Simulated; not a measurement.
# InSb: response to strain

Aim: deform InSb (equal xy, yz and zx engineering shear strains of -2 %) and compute stress, forces and field gradients with LAPW, PAW and all-electron datasets made for the crystal.

Program: an electronic-structure code. Level of theory: DFT PBE, scalar-relativistic. These are calculated values, not measurements.

## 1. The starting structure

Symmetry: F-43m, No. 216, cubic system. Conventional cell: a = 6.478 Å, b = 6.478 Å, c = 6.478 Å, α = 90.00°, β = 90.00°, γ = 90.00°. In (site symmetry -43m) has 4 Sb at 2.81 Å as nearest neighbours. Sb (site symmetry -43m) has 4 In at 2.81 Å as nearest neighbours.

As a file:

```
In Sb
1.0
     0.00000    3.23910    3.23910
     3.23910    0.00000    3.23910
     3.23910    3.23910    0.00000
In Sb
1 1
Direct
  0.00000 0.00000 0.00000
  0.75000 0.75000 0.75000
```

Atoms are numbered in the order of the input: In1, Sb2.

## 2. After the deformation

Space group F-43m before, R3m after.

## 3. All-electron LAPW

input.yaml reads:

```yaml
crystal:
  lattice:
    - [-0.064782, 3.206709, 3.206709]
    - [3.206709, -0.064782, 3.206709]
    - [3.206709, 3.206709, -0.064782]
  atoms:
    - { symbol: In, position: [0.0, 0.0, 0.0] }
    - { symbol: Sb, position: [0.75, 0.75, 0.75] }
kpoints:
  mp_grid: { grid: [10, 10, 10] }
  band_path:
    path:
      - [0.0, 0.0, 0.0]
      - [0.5, 0.5, 0.5]
      - [0.2551801333, 0.5, 0.7448198667]
      - [-0.2551801333, 0.2551801333, 0.5]
      - [0.0, 0.0, 0.5]
      - [0.0, 0.0, 0.0]
      - [-0.3775900666, 0.0, 0.3775900666]
      - [0.0, 0.3775900666, 0.6224099334]
      - [0.0, 0.5, 0.5]
    npoints: 5
scf:
  occupations: { method: fermi_dirac, width: 0.03 }
hamiltonian:
  xc: pbe
  pseudopotentials: { kind: all_electron, lapw: { basis_error: 0.00025 } }
output:
  forces: true
  stress: true
  eigenvalues: true
```

Launch:

```
$ dft run input.yaml --threads 1 --pin off --max-ram 3072MiB --backend cpu --events-out ev --progress --plain --runs-dir out
```

Log (excerpt; [...] marks lines left out):

```text
LAPW: plane waves up to 9.012 Å⁻¹, error target 2.5e-4 eV per atom; small_component_spin mean_spin; In in spheres of 1.378 Å, 21 of its electrons in bands, Dirac shells []; Sb in spheres of 1.371 Å, 23 of its electrons in bands, Dirac shells []
[...]
Pseudopotentials: kind: all_electron
Pseudopotential: In, LAPW, valence charge 21, Koelling and Harmon's equation, gaussian nucleus
Pseudopotential: Sb, LAPW, valence charge 23, Koelling and Harmon's equation, gaussian nucleus
Functional definition: PBE
[...]
Crystal: 2 atoms, lattice volume = 67.947 Å³
Basis set: ecut = 309.45301104726246 eV, 869 PW (Γ), exchange–correlation at level 2
Bands: 27, of which v1, the nominal top of the filled ones, is band 22 counted from 1 (21 counted from 0)
Symmetry: 6 space group operations
Space group: R3m (ITA 160), of the structure as read, at distance tolerance 4.1e-5 Å
k-points: 116 of 1000 (time reversal used)
[...]
SCF iter   1: F=—  HF=-336414.460490 eV  |F-HF|=—  |Δ(HF+E_count)|=         —  Δρ=1.96e-2  dr2=4.12e-1  ethr=9.31e-4  ⟨swp⟩=2.3  Hψ=20147  notcnv=0
[...]
the basis was enlarged: its passes take 487.5 KiB over the memory plan, 1 of 1 planned eigensolver slots
[...]
SCF iter   7: F=-336414.356501 eV  HF=-336414.356501 eV  |F-HF|=7.87e-8  |Δ(HF+E_count)|=   1.14e-7  Δρ=6.77e-6  dr2=4.06e-8  ethr=2.04e-9  ⟨swp⟩=3.0  Hψ=9024  notcnv=0
[...]
NSCF: frozen V_eff on 41 k-points
SCF converged after 7 iterations
Free energy (F): -336414.356501 eV
[...]
E sigma→0 (E₀):  -336414.356447 eV
Entropy (-TS):   -0.000109 eV (-0.054 meV/atom)
Fermi energy:    9.875202 eV
[...]
--- Forces (eV/Å), atoms counted from 1 ---
  atom   1  In     0.19032531     0.19032531     0.19032531
  atom   2  Sb    -0.19034250    -0.19034250    -0.19034250
[...]
--- Stress (GPa, compression-positive) ---
        3.243954       1.073753       1.073753
        1.073753       3.243954       1.073753
        1.073753       1.073753       3.243954
  P = ⅓ Tr σ = 3.2440 GPa (32.440 kbar)
--- Band table (eV; the first three rows and the last of 116) ---
  k-point 0: bands = ["-133.9448", "-105.6310", "-86.9138", "-86.9138", "-86.9127", "-64.1135", "-64.1135", "-64.1118", "-18.7441", "-18.7387", "-18.7387", "-18.7237", "-18.7237", "-4.7756", "-4.7624", "-4.7624", "-4.6813", "-4.6813", "-0.8903", "9.6103", "9.8138", "9.8138", "9.9002", [...]
[...]
```

Wall time 1.9 min (1 thread of Arm Neoverse V2, shared host); peak memory 0.68 GiB.

This run gives: pressure 3.24 GPa; gap 0.09 eV, direct at Γ; largest force 0.330 eV/Å.

## 4. PAW on the default files

input.yaml reads:

```yaml
crystal:
  lattice:
    - [-0.064782, 3.206709, 3.206709]
    - [3.206709, -0.064782, 3.206709]
    - [3.206709, 3.206709, -0.064782]
  atoms:
    - { symbol: In, position: [0.0, 0.0, 0.0] }
    - { symbol: Sb, position: [0.75, 0.75, 0.75] }
kpoints:
  mp_grid: { grid: [10, 10, 10] }
scf:
  occupations: { method: fermi_dirac, width: 0.03 }
hamiltonian:
  xc: pbe
  pseudopotentials: { kind: paw }
output:
  forces: true
  stress: true
  eigenvalues: true
  efg: { contact_densities: true }
  write_density: true
  write_potential: true
  elf: true
  volumetric_format: npy
```

Launch:

```
$ dft run input.yaml --threads 1 --pin off --max-ram 3072MiB --backend cpu --events-out ev --progress --plain --runs-dir out
```

Log (excerpt; [...] marks lines left out):

```text
In, Sb: output.efg is read without spin–orbit coupling, which moves field gradients at and beside such atoms by some per cent and up to a factor of two; PAW files take it under magnetization.noncollinear and magnetization.spin_orbit
[...]
Pseudopotentials: kind: paw
Pseudopotential: In, paw, valence charge 13, recommended cutoff 420 eV (normal)
Pseudopotential: Sb, paw, valence charge 15, recommended cutoff 420 eV (normal)
[... 1 set-up line as earlier in the session ...]
[...]
Crystal: 2 atoms, lattice volume = 67.947 Å³
Basis set: ecut = 420 eV, 1327 PW (Γ), exchange–correlation on 64×64×64 points (8 copies of the dense FFT grid, shifted against one another)
Bands: 18, of which v1, the nominal top of the filled ones, is band 14 counted from 1 (13 counted from 0)
[... 2 set-up lines as earlier in the session ...]
[...]
  atom   1  In     0.19048175     0.19048175     0.19048175
  atom   2  Sb    -0.19048092    -0.19048092    -0.19048092
[...]
--- Stress (GPa, compression-positive) ---
        3.237419       1.074718       1.074718
        1.074718       3.237419       1.074718
        1.074718       1.074718       3.237419
  P = ⅓ Tr σ = 3.2374 GPa (32.374 kbar)
--- PAW observables at the nuclei: V_zz in 10²¹ V/m², potentials from the cell's mean, atoms counted from 1 ---
  atom   1  In V_zz =    -2.727457   η = 0.0000   by run symmetry: allowed
            electrostatic potential = -7936.706623 V   contact ρ = 1133023.272628 e/Å³
  atom   2  Sb V_zz =    -2.150695   η = 0.0000   by run symmetry: allowed
            electrostatic potential = -8407.682751 V   contact ρ = 1350069.934429 e/Å³
--- Band table (eV; the first three rows and the last of 116) ---
  k-point 0: bands = ["-21.1814", "-21.1760", "-21.1760", "-21.1610", "-21.1610", "-7.2160", "-7.2028", "-7.2028", "-7.1216", "-7.1216", "-3.3326", "7.1668", "7.3722", "7.3722", "7.4583", "10.2553", "10.2553", "10.6166"]
[...]
```

Run time: 24 s. Hardware: 1 thread of Arm Neoverse V2, shared host; peak memory 0.49 GiB.

Read from it: pressure 3.24 GPa; largest force 0.330 eV/Å; Vzz In1 -2.73 (η = 0.00), Sb2 -2.15 (η = 0.00) (10²¹ V/m²).

The fields are shown in the conventional cell of this run's space group, carried over from its grid by interpolation.

Density in a lattice plane of the grid's cell (edges 4.63 and 11.00 Å, at 0.000 of the third edge), which holds In and Sb.

Values in e/Å³, 12 rows by 6 columns:
```
 0.86  0.27  0.05  0.02  0.05  0.27
 0.84  0.33  0.07  0.02  0.07  0.33
21.25  1.27  0.17  0.08  0.17  1.27
 0.76  0.33  0.15  0.14  0.15  0.33
 0.05  0.04  0.05  0.07  0.05  0.04
 0.01  0.02  0.07  0.11  0.07  0.02
 0.01  0.04  0.17  0.32  0.17  0.04
 0.01  0.03  0.15  0.28  0.15  0.03
 0.01  0.02  0.05  0.09  0.05  0.02
 0.04  0.04  0.07  0.09  0.07  0.04
 0.80  0.26  0.17  0.19  0.17  0.26
13.04  1.46  0.15  0.11  0.15  1.46
```
Columns run along the first of these edges and rows up along the second, over one cell in 6 and 12 even steps from the bottom left corner. Atoms in the plane (fractional): In at (0.00, 0.00), Sb at (1.00, 0.75).

ELF in the same plane.

Values, 12 rows by 6 columns:
```
0.24 0.26 0.15 0.05 0.15 0.26
0.38 0.51 0.29 0.04 0.29 0.51
0.00 0.29 0.57 0.23 0.57 0.29
0.36 0.51 0.41 0.24 0.41 0.51
0.23 0.15 0.15 0.22 0.15 0.15
0.01 0.04 0.29 0.46 0.29 0.04
0.01 0.13 0.57 0.65 0.57 0.13
0.01 0.11 0.41 0.44 0.41 0.11
0.01 0.03 0.15 0.22 0.15 0.03
0.12 0.13 0.29 0.40 0.29 0.13
0.28 0.24 0.57 0.52 0.57 0.24
0.00 0.25 0.41 0.47 0.41 0.25
```
Columns run along the first of these edges and rows up along the second, over one cell in 6 and 12 even steps from the bottom left corner. Atoms in the plane (fractional): In at (0.00, 0.00), Sb at (1.00, 0.75).

Both are smooth fields of the valence electrons: close to the nuclei they are not physical.

Maxima of ELF outside the ion cores: 0.66 on the Sb–In line, 1.4 Å from Sb; 0.63 beside Sb, off the lines to its neighbours, 1.3 Å from Sb.

## 5. Datasets made for this crystal

Edit input.yaml of step 4 so:

```diff
@@ -14,3 +14,3 @@
   xc: pbe
-  pseudopotentials: { kind: paw }
+  pseudopotentials: { kind: all_electron, datasets: crystal }
 output:
@@ -20,5 +20 @@
   efg: { contact_densities: true }
-  write_density: true
-  write_potential: true
-  elf: true
-  volumetric_format: npy
```

Launch:

```
$ dft run input.yaml --threads 1 --pin off --max-ram 3072MiB --backend cpu --events-out ev --progress --plain --runs-dir out
```

Log (excerpt; [...] marks lines left out):

```text
[...]
In, Sb: output.efg is read without spin–orbit coupling, which moves field gradients at and beside such atoms by some per cent and up to a factor of two; PAW files take it under magnetization.noncollinear and magnetization.spin_orbit
[...]
[... 1 set-up line as earlier in the session ...]
Pseudopotential: In, paw, valence charge 13, recommended cutoff 240 eV (normal), Koelling and Harmon's equation, gaussian nucleus
Pseudopotential: Sb, paw, valence charge 15, recommended cutoff 240 eV (normal), Koelling and Harmon's equation, gaussian nucleus
[... 1 set-up line as earlier in the session ...]
[...]
Crystal: 2 atoms, lattice volume = 67.947 Å³
Basis set: ecut = 240 eV, 561 PW (Γ), exchange–correlation on 48×48×48 points (8 copies of the dense FFT grid, shifted against one another)
Bands: 13, of which v1, the nominal top of the filled ones, is band 9 counted from 1 (8 counted from 0)
[... 1 set-up line as earlier in the session ...]
[...]
  atom   1  In     0.19035571     0.19035571     0.19035571
  atom   2  Sb    -0.19037914    -0.19037914    -0.19037914
[...]
--- Stress (GPa, compression-positive) ---
        3.243802       1.073712       1.073712
        1.073712       3.243802       1.073712
        1.073712       1.073712       3.243802
  P = ⅓ Tr σ = 3.2438 GPa (32.438 kbar)
  It holds what live shells' own plane waves past their cutoff add
--- PAW observables at the nuclei: V_zz in 10²¹ V/m², potentials from the cell's mean, atoms counted from 1 ---
  atom   1  In V_zz =    -2.714320   η = 0.0000   by run symmetry: allowed
            electrostatic potential = -7936.628166 V   contact ρ = 1132964.355364 e/Å³
  atom   2  Sb V_zz =    -2.147256   η = 0.0000   by run symmetry: allowed
            electrostatic potential = -8407.628030 V   contact ρ = 1349955.007217 e/Å³
--- Band table (eV; the first three rows and the last of 116) ---
  k-point 0: bands = ["-4.7753", "-4.7620", "-4.7620", "-4.6809", "-4.6809", "-0.8902", "9.6105", "9.8140", "9.8140", "9.9003", "12.6979"]
[...]
```

It took 24 s on 1 thread of Arm Neoverse V2, shared host; peak memory 0.71 GiB.

Read from it: pressure 3.24 GPa; largest force 0.330 eV/Å; Vzz In1 -2.71 (η = 0.00), Sb2 -2.15 (η = 0.00) (10²¹ V/m²).

## 6. Stress and forces compared

Stress (GPa, compression positive):

```csv
method,xx,yy,zz,yz,xz,xy
LAPW,3.24,3.24,3.24,1.07,1.07,1.07
PAW,3.24,3.24,3.24,1.07,1.07,1.07
crystal datasets,3.24,3.24,3.24,1.07,1.07,1.07
```

Forces (eV/Å):

```csv
atom,LAPW x,LAPW y,LAPW z,PAW x,PAW y,PAW z,crystal datasets x,crystal datasets y,crystal datasets z
In1,0.190,0.190,0.190,0.190,0.190,0.190,0.190,0.190,0.190
Sb2,-0.190,-0.190,-0.190,-0.190,-0.190,-0.190,-0.190,-0.190,-0.190
```

| method | pressure (GPa) | gap on the k mesh (eV) | largest force (eV/Å) | Vzz In1 (10²¹ V/m²) | Vzz Sb2 (10²¹ V/m²) | SCF cycles, all passes |
| --- | --- | --- | --- | --- | --- | --- |
| LAPW | 3.24 | 0.09 | 0.330 | – | – | 7 |
| PAW | 3.24 | – | 0.330 | -2.73 | -2.15 | 6 |
| crystal datasets | 3.24 | – | 0.330 | -2.71 | -2.15 | 8 |

## 7. Outcome

| quantity | value |
| --- | --- |
| pressure | LAPW 3.24, PAW 3.24, crystal datasets 3.24 GPa |
| largest shear or deviatoric stress (LAPW) | 1.07 GPa |

In words: The largest part of the stress beyond the pressure is 1.07 GPa in size; the atoms are carried along and not relaxed. No run of the undeformed cell stands beside it, so the pressure holds what the given cell had before the change. PAW: stress within 0.01 GPa of LAPW, forces within 1 meV/Å. Crystal datasets: stress within 0.01 GPa of LAPW, forces within 1 meV/Å. Spin-orbit coupling is left out, though the cell holds Sb; in elements this heavy it can shift bands and gaps by tenths of an eV.
